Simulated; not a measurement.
The system is CuPd.

```
Pd Cu
1.0
     1.35458    0.78207    4.21895
    -1.35458    0.78207    4.21895
     0.00000   -1.56413    4.21895
Pd Cu
1 1
Direct
  0.50000 0.50000 0.50000
  0.00000 0.00000 0.00000
```

The cell comes from a database or a generator and needn't be the stable form of this composition.

Base run:

```yaml
Program: an electronic-structure code
Functional: PBEsol
Potentials_or_basis: built-in PAW
Cutoff: 420 eV
Density_cutoff: 1680 eV
k_mesh: 11 × 11 × 11
Occupations: fermi-dirac, width 0.05 eV
Spin: no spin polarisation
```

Its results: band gap on the k mesh none (metal or under the smearing width); pressure -4.0 GPa.

Task: After a change of settings the same cell gave: band gap on the k mesh none (metal or under the smearing width); pressure -0.6 GPa. Which change was it?
A. functional from PBEsol to BLYP
B. spin from no spin polarisation to spin-orbit coupling, no magnetisation; potential files from those of the base run to others of the same set
C. functional from PBEsol to r2SCAN; cutoff from 420 eV to 500 eV; density cutoff from 1680 eV to 2000 eV

Result: C.

Caveats: the PAW data sets come from PBE, with cores solved anew for the run's functional, which leaves a small shift of forces and pressure.

Not every run made on this cell is shown here.

Time and hardware: 11 timed runs behind this (inputs of 2 atoms) needed 3.8 s to 3.6 min of wall time each (median 30 s), on 2 threads of various AMD EPYC, Arm Neoverse and Intel Xeon processors, plus one NVIDIA H100 GPU for 5 of the runs. The hosts were shared, and the program was a development build.
